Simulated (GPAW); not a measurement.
Wanted: an ASE script for a GPAW 26.7.0 run.

* Task: relaxation of cell and atoms
* Functional: PBEsol
* Potentials or basis: PAW data sets generated in the run's folder for this functional
* Cutoff: 600 eV
* Basis: pw
* k mesh: 9 × 9 × 9
* Occupations: fermi-dirac, width 0.05 eV
* Spin: no spin polarisation
* Target pressure: 5 GPa
* Maxiter: 150
* Optimizer: BFGS
* Fmax: 0.02 eV/Å
* Max steps: 60
* Target pressure: 5 GPa
* Convergence: density=1e-05 forces=0.0001

The system is AlRu.

```xyz
2
Lattice="2.9916 0.0000 0.0000 0.0000 2.9916 0.0000 0.0000 0.0000 2.9916" Properties=species:S:1:pos:R:3 pbc="T T T"
Ru    1.4958    1.4958    1.4958
Al    0.0000    0.0000    0.0000
```

One way to write it, as run:

run.py

```python
from ase import Atoms
from ase.filters import FrechetCellFilter
from ase.io import write
from ase.optimize import BFGS
from ase.units import GPa
from gpaw import GPAW, PW, setup_paths

setup_paths.insert(0, '.')

atoms = Atoms(['Ru', 'Al'],
              cell=[[2.9916, 0.0, 0.0],
                    [0.0, 2.9916, 0.0],
                    [0.0, 0.0, 2.9916]],
              scaled_positions=[[0.5, 0.5, 0.5],
                                [0.0, 0.0, 0.0]],
              pbc=True)

calc = GPAW(mode=PW(600),
            xc='PBEsol',
            kpts={'size': (9, 9, 9), 'gamma': True},
            occupations={'name': 'fermi-dirac', 'width': 0.05},
            nbands=20,
            convergence={'density': 1e-05, 'forces': 0.0001},
            maxiter=150,
            txt='gpaw.txt')
atoms.calc = calc
opt = BFGS(FrechetCellFilter(atoms, scalar_pressure=5 * GPa), trajectory='relax.traj', logfile='-')
done = opt.run(fmax=0.02, steps=60)
calc.write('gs.gpw')
write('result.traj', atoms)
print('Converged:', done)
print('Cell:', atoms.cell.cellpar().round(4))
print('Volume:', round(atoms.get_volume(), 4))
print(atoms.get_scaled_positions().round(5))
```

Potentials or basis: PAW data sets generated in the run's folder for this functional, pw.

The run is started by

```sh
$ gpaw-setup -f PBEsol Al Ru
$ OMP_NUM_THREADS=1 python run.py
```

Results of the run:

| Property | Result |
| --- | --- |
| Relaxed volume | 12.93 Å³/atom |
| Relaxed cell | a = 2.957 Å, b = 2.957 Å, c = 2.957 Å, α = 90.00°, β = 90.00°, γ = 90.00° |
| Space group after relaxing (to 0.05 Å) | Pm-3m (No. 221) |
| Energy change on relaxing (the enthalpy is what falls) | +3.7 meV/atom |
| Ionic steps | 3 |
| Pressure after relaxing | 5.2 GPa |
| Band gap on the k mesh | none (metal or under the smearing width) |

Caveat: the real-space grid changes only in steps as the cell moves.

It took 34 s on 1 thread of Arm Neoverse V2, on a shared host, peak memory 0.16 GiB.
